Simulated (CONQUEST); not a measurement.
Crystal: HfS2.

```
Hf S
1.0
     3.63966    0.00000    0.00000
     0.00000    6.05556    0.00000
     0.00000    0.00000    6.30408
Hf S
2 4
Direct
  0.47462 0.00743 0.49960
  0.97462 0.00743 0.99960
  0.48328 0.23809 0.16534
  0.98328 0.23809 0.66534
  0.49768 0.75579 0.82667
  0.99768 0.75579 0.32667
```

The cell is a database's computed one.

The cell isn't the ideal one: atoms moved at random, drawn with an rms of 0.05 Å.

Base run:

```yaml
Program: CONQUEST 1.3
Functional: PBE
Potentials_or_basis: PseudoDojo NC PBE, SZ, grid cutoff 120 Ha
k_mesh: 7 × 5 × 4
Occupations: fermi-dirac, width 0.05 eV
Spin: no spin polarisation
```

Its results: pressure 2.2 GPa; largest force 0.949 eV/Å.

Question: The run is repeated on the same cell with these changes: potentials or basis from PseudoDojo NC PBE, SZ, grid cutoff 120 Ha to PseudoDojo NC PBE, SZ, linear scaling with L range 14 bohr, grid cutoff 120 Ha; occupations from fermi-dirac, width 0.05 eV to none (density matrix without k points). What comes out?

Answer: Pressure 7.3 GPa; largest force 1.042 eV/Å.

Caveats: the atomic basis is small; the basis of atomic orbitals isn't converged, which shifts pressures, moduli and gaps; the density matrix is cut off at a finite range, which raises the energy and shifts forces and pressure (some runs).

Time and hardware: of two timed runs behind this (PBE single point), the shorter took 17 s of wall time and the longer 6.5 min, on one thread of Intel Xeon Platinum 8488C (Sapphire Rapids). Launch command: `Conquest`. The hosts were shared with other jobs, which can slow a run.
